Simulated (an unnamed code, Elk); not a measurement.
**GdAg: computed DOS**

```cif
data_structure
_symmetry_space_group_name_H-M 'Pm-3m'
_symmetry_Int_Tables_number 221
_cell_length_a 3.6600
_cell_length_b 3.6600
_cell_length_c 3.6600
_cell_angle_alpha 90.000
_cell_angle_beta 90.000
_cell_angle_gamma 90.000
_cell_volume 49.03
loop_
_atom_site_label
_atom_site_type_symbol
_atom_site_symmetry_multiplicity
_atom_site_Wyckoff_symbol
_atom_site_fract_x
_atom_site_fract_y
_atom_site_fract_z
_atom_site_occupancy
Gd1 Gd 1 b 0.50000 0.50000 0.50000 1
Ag1 Ag 1 a 0.00000 0.00000 0.00000 1
```

The runs use the primitive cell with vectors (3.660, 0.000, 0.000), (0.000, 3.660, 0.000), (0.000, 0.000, 3.660) Å, to which the k mesh refers.

The cell is COD entry 1509358, as deposited and not checked against the literature; nothing was relaxed.

Where the f shell is localised, expect the real compound to differ from this run without U.

Runs of this kind can end on a higher state of the open shell or of the magnetic order, so this needn't be the ground state of the method.

No spin–orbit coupling, which matters for the heavy atoms here.

Level of theory: DFT, PBE, all-electron APW+lo, Dirac cores, scalar-relativistic bands in Elk 11.2.3 with local patches.

The runs use a Γ-centred 9×9×9 k mesh, Fermi–Dirac smearing of 0.0816 eV, R·Kmax = 8 on the mean sphere radius, lmax = 10, spin-polarised from start moments Gd1 up, ending with a cell moment of 7.07 μB; the unnamed code's LAPW agrees with Elk's plain run of this crystal in finding no gap and within 0.2 μB a magnetic atom in the moment (where the two part, Elk's levels and gaps are left out).

States per eV and cell, averaged over 0.6 eV, from -6.1 to 6.4 eV, with energies (bin centres) from the Fermi level; empty bins are left out. The partial columns, the largest 4 alone, are parts inside the muffin-tin spheres by angular momentum, or the part between the spheres (interstitial), summed over atoms of an element and both spins.

```csv
E (eV),spin-up,spin-down,Gd f,Ag d,interstitial,Gd d
-5.9,0.07,0.02,0.00,0.01,0.04,0.00
-5.3,3.69,2.43,0.47,4.55,0.79,0.09
-4.8,12.24,5.65,7.73,8.77,1.03,0.13
-4.2,5.13,0.86,3.79,1.82,0.25,0.02
-3.6,0.29,0.22,0.02,0.09,0.22,0.02
-3.0,0.46,0.35,0.01,0.10,0.36,0.05
-2.4,0.52,0.60,0.01,0.14,0.45,0.14
-1.9,0.19,0.25,0.01,0.04,0.19,0.07
-1.3,0.39,0.20,0.01,0.04,0.28,0.10
-0.7,0.81,0.62,0.08,0.08,0.65,0.30
-0.1,0.81,1.64,0.91,0.11,0.71,0.42
0.5,1.23,11.01,10.29,0.15,0.89,0.65
1.0,0.61,1.63,0.47,0.10,0.73,0.72
1.6,0.92,0.55,0.05,0.06,0.54,0.66
2.2,0.90,0.91,0.05,0.07,0.62,0.88
2.8,0.81,0.84,0.04,0.08,0.53,0.82
3.3,1.22,0.85,0.04,0.12,0.61,1.10
3.9,0.69,0.81,0.03,0.09,0.43,0.81
4.5,0.16,1.10,0.02,0.08,0.35,0.70
5.1,0.50,0.50,0.02,0.04,0.27,0.54
5.7,0.93,0.25,0.02,0.03,0.31,0.61
6.2,0.44,0.58,0.03,0.02,0.28,0.47
```

Q: Which of the resolved shells contributes most within 0.3 eV of the Fermi level?

A: Gd f, with 72 % of all states there; Gd d follows with 9 %.

Q: Where is the centre of the filled Gd f states between -15 eV and the top of the filled states?

A: -4.47 eV from the Fermi level.

Wall times with 2 atoms in the input: unnamed code, 51 s on one thread (processor not recorded). Time covers all that its run computed. Some hosts were shared, and the unnamed code was a development build.
